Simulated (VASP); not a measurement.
## NbB2: equation of state with r2SCAN

Crystal: NbB2.

```xyz
3
Lattice="3.0858 0.0000 0.0000 -1.5429 2.6724 0.0000 0.0000 0.0000 3.3597" Properties=species:S:1:pos:R:3 pbc="T T T"
Nb    1.5429    2.6724    0.0000
B     1.5429    0.8908    1.6798
B     0.0000    1.7816    1.6798
```

```yaml
Program: VASP 6.6.1
Task: equation of state
Functional: r2SCAN
Potentials_or_basis: VASP PAW PBE potentials, release 64 (Nb_sv, B)
Cutoff: 520 eV
k_mesh: 8 × 8 × 8
Occupations: fermi-dirac, width 0.05 eV
Spin: no spin polarisation
Ladder: gaps
Further_INCAR_settings: ALGO = Normal; EDIFF = 1e-06
```

```json
{
  "Equilibrium volume": "9.24 Å³/atom",
  "Bulk modulus at fixed shape and positions": "296 GPa",
  "Pressure derivative of the bulk modulus": "4.0 (rough: it moves with the points fitted)"
}
```

Energy against volume, from the lowest point:
| volume (Å³/atom) | energy (meV/atom) |
| --- | --- |
| 8.866 | 14.77 |
| 9.050 | 3.61 |
| 9.235 | 0.00 |
| 9.420 | 3.23 |
| 9.604 | 12.65 |

All runs of the series together: 5.7 min on 1 thread of Intel(R) Xeon(R) Platinum 8259CL CPU @ 2.50GHz (Skylake/Cascade Lake), with other jobs on the host.

Caveat: the cell was scaled at fixed shape and fractional positions, which overstates the stiffness of a crystal with free parameters, most of all of layers and chains; the PAW data sets were made with another functional, which shifts forces and pressure a little.
